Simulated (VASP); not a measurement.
# Al₂O₃: a run that fails (charged layer)

Al₂O₃, sheet, 5 atoms in the cell. PBEsol; PAW potentials Al, O (PBE set).

INCAR.step1:
```
SYSTEM = Al2O3
  PREC = Accurate
  ENCUT = 525
  EDIFF = 1E-6
  ISMEAR = 0
  SIGMA = 0.05
  LREAL = .FALSE.
  LASPH = .TRUE.
  ALGO = Normal
  NELM = 150
  LWAVE = .FALSE.
  LCHARG = .FALSE.
  GGA = PS
  KPAR = 4
  LDIPOL = .TRUE.
  IDIPOL = 3
  DIPOL = 0.5 0.5 0.5
  AMIN = 0.01
```

INCAR.step2, as INCAR.step1 but for:
```
+ NELECT = 23.98
```

KPOINTS:
```
Automatic mesh
0
Gamma
  15 15 1
  0 0 0
```

POSCAR:
```
Al2O3
1.0
    2.9901011686      0.0000000000      0.0000000000
   -1.4950505843      2.5895035719      0.0000000000
    0.0000000000      0.0000000000     18.5357922940
Al O
2 3
Direct
    0.0000000000      0.0000000000      0.5903086777
    0.0000000000      0.0000000000      0.4096912999
    0.0000000000      0.0000000000      0.4999999888
    0.3333333333      0.6666666667      0.6223522637
    0.6666666667      0.3333333333      0.3776477363
```

Commands (each step's output is kept before the next begins):
```
cat potpaw_PBE.64/Al/POTCAR potpaw_PBE.64/O/POTCAR > POTCAR
cp INCAR.step1 INCAR
mpirun -np 4 vasp_std > vasp.out
rm WAVECAR CHG
cp INCAR.step2 INCAR
mpirun -np 4 vasp_std > vasp.out
```

VASP's last message:
```
LDIPOL = .TRUE. must be selected only for cubic supercells, since the quadrupole corrections are currently only implemented for this specific geometry. Please change your box, or set LDIPOL=.FALSE
```

## What went wrong?

Cause: LDIPOL on a charged cell that isn't cubic.

Changes that mend it:
```
(all steps)
- LDIPOL = True
- IDIPOL = 3
- DIPOL = 0.5 0.5 0.5
- AMIN = 0.01
+ KERNEL_TRUNCATION/LTRUNCATE = True
+ KERNEL_TRUNCATION/IDIMENSIONALITY = 2
+ KERNEL_TRUNCATION/ISURFACE = 3
+ KERNEL_TRUNCATION/LCOARSEN = False
```
